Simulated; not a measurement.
## What moves the field gradients of P₂O₃?

Cell of run 1: an entry of the Crystallography Open Database (COD), taken as it stands.

```cif
data_P2O3
_symmetry_space_group_name_H-M 'P2_1/m'
_symmetry_Int_Tables_number 11
_cell_length_a 6.4300
_cell_length_b 7.8870
_cell_length_c 6.8120
_cell_angle_alpha 90.000
_cell_angle_beta 106.010
_cell_angle_gamma 90.000
loop_
_atom_site_label
_atom_site_type_symbol
_atom_site_symmetry_multiplicity
_atom_site_Wyckoff_symbol
_atom_site_fract_x
_atom_site_fract_y
_atom_site_fract_z
P1 P 2 e 0.7413 0.2500 0.4892
P3 P 2 e 0.3524 0.2500 0.6415
P5 P 4 f 0.7435 0.4372 0.8645
O9 O 2 e 0.8116 0.2500 0.9708
O11 O 4 f 0.4788 0.4103 0.7803
O15 O 4 f 0.8077 0.4105 0.6499
O19 O 2 e 0.4775 0.2500 0.4597
```

One atom of each set is listed.

Relaxed positions (PBE, cell held):

P1 (0.7534, 0.2500, 0.4951)
P3 (0.3604, 0.2500, 0.6467)
P5 (0.7542, 0.4383, 0.8738)
O9 (0.8229, 0.2500, 0.9820)
O11 (0.4859, 0.4122, 0.7875)
O15 (0.8232, 0.4125, 0.6572)
O19 (0.4853, 0.2500, 0.4625)

All runs are DFT with the program (plane waves and PAW, scalar-relativistic unless spin–orbit coupling is named, Γ-centred meshes, Fermi–Dirac smearing where given) in this cell.

Run 1: PBE, atoms as given; 420 eV, 4×3×4 k-points, smearing 0.01 eV.
Run 2: r2SCAN, atoms as given; 500 eV, 4×3×4 k-points, smearing 0.01 eV.
Run 3: PBE, atoms relaxed; 420 eV, 4×3×4 k-points, smearing 0.01 eV.
Run 4: r2SCAN, at the relaxed atoms; 500 eV, 4×3×4 k-points, smearing 0.01 eV.
Run 5: r2SCAN, atoms relaxed; 500 eV, 4×3×4 k-points, smearing 0.01 eV.

Q: What does each run give, and what moves the gradients most?

A: 

```csv
run,P1 V_zz (η),O9 V_zz (η),O11 V_zz (η),O15 V_zz (η)
1,-16.67 (0.01),11.71 (0.42),11.51 (0.45),11.53 (0.42)
2,-17.11 (0.01),12.23 (0.42),11.98 (0.45),12.01 (0.42)
3,-16.06 (0.01),11.74 (0.49),11.54 (0.52),11.53 (0.51)
4,-16.51 (0.01),12.27 (0.48),12.03 (0.52),12.04 (0.50)
5,-16.99 (0.02),12.21 (0.41),11.96 (0.46),12.01 (0.44)
```

V_zz in 10²¹ V/m²; 4 of the 7 sets of like atoms are followed. Against run 1, the gradient tensors on these sites move by at most 0.52 in run 2 (O9), 0.68 in run 3 (P1), 0.94 in run 4 (O15), 0.72 in run 5 (P1). Taken one at a time, the positions of the atoms (as given or relaxed) move the tensors on these sites by up to 0.68 (largest principal value of the change, on P1), the functional (r2SCAN with its higher cutoff) by 0.53 (O9).

In runs 1, 2, 4 the atoms aren't at the calculated equilibrium (largest force 0.73, 0.26, 0.55 eV/Å).

Timing: 5 timed runs behind this (inputs of 20 atoms) took 27 s to 3.5 min of wall time each (median 57 s), on 4 threads of Arm Neoverse N1. Launch command: `dft run input.yaml --threads 4 --pin off --max-ram 8192MiB --backend cpu --events-out ev --progress --plain --runs-dir out`. The hosts were shared, and the program was a development build.
